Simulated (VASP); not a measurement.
**HfOs in VASP: convergence with k mesh**

Crystal: HfOs.

```xyz
2
Lattice="3.2390 0.0000 0.0000 0.0000 3.2390 0.0000 0.0000 0.0000 3.2390" Properties=species:S:1:pos:R:3 pbc="T T T"
Os    1.6195    1.6195    1.6195
Hf    0.0000    0.0000    0.0000
```

- Program: VASP 6.6.1
- Task: single point
- Functional: PBEsol
- Potentials or basis: VASP PAW PBE potentials, release 64 (Os_sv_GW, Hf_sv_GW)
- Cutoff: 600 eV
- k mesh: 2 × 2 × 2
- Occupations: methfessel-paxton, width 0.1 eV
- Spin: no spin polarisation

These are the settings of the first run; the series varies k mesh, with any setting tied to it.

Hardware: 1 thread of Intel(R) Xeon(R) Platinum 8488C (Sapphire Rapids), with other jobs on the host.

Task: The values tried are 2 × 2 × 2, 3 × 3 × 3, 4 × 4 × 4, 5 × 5 × 5, 6 × 6 × 6, 7 × 7 × 7, 9 × 9 × 9, 11 × 11 × 11, 13 × 13 × 13, loosest first. From which on does the gap on the mesh stay within 0.01 eV of the tightest run that finished?

Result: From 6 × 6 × 6 on.

| k mesh | energy less the tightest run, at zero smearing (meV/atom) | pressure (GPa) | gap on the mesh (eV) | SCF cycles | CPU time (s) | peak memory (GiB) |
| --- | --- | --- | --- | --- | --- | --- |
| 2 × 2 × 2 | 1353.86 | 0.67 | 0.000 | 21 | 13 | 0.16 |
| 3 × 3 × 3 | -107.47 | -3.76 | 0.761 | 20 | 14 | 0.16 |
| 4 × 4 × 4 | 86.08 | -3.45 | 0.000 | 18 | 15 | 0.16 |
| 5 × 5 × 5 | -22.83 | -3.10 | 0.126 | 20 | 17 | 0.16 |
| 6 × 6 × 6 | 24.98 | -3.35 | 0.000 | 18 | 21 | 0.17 |
| 7 × 7 × 7 | -7.06 | -3.63 | 0.000 | 19 | 22 | 0.17 |
| 9 × 9 × 9 | 1.79 | -3.42 | 0.000 | 19 | 33 | 0.18 |
| 11 × 11 × 11 | 0.68 | -3.80 | 0.000 | 19 | 49 | 0.21 |
| 13 × 13 × 13 | 0.00 | -3.91 | 0.000 | 19 | 63 | 0.23 |

Against the tightest run, the energy stays within 1 meV/atom from 11 × 11 × 11 on. Not settled before the last step: the pressure (to 0.1 GPa). Meshes of other sizes hit other points, so gaps and Fermi surfaces needn't settle smoothly. The tightest run that finished is the yardstick and may itself not be fully converged.

Caveat, for the tightest run too: the PAW data sets were made with another functional, which shifts forces and pressure a little. The run has no spin-orbit coupling, so splittings on Hf, Os are missing.
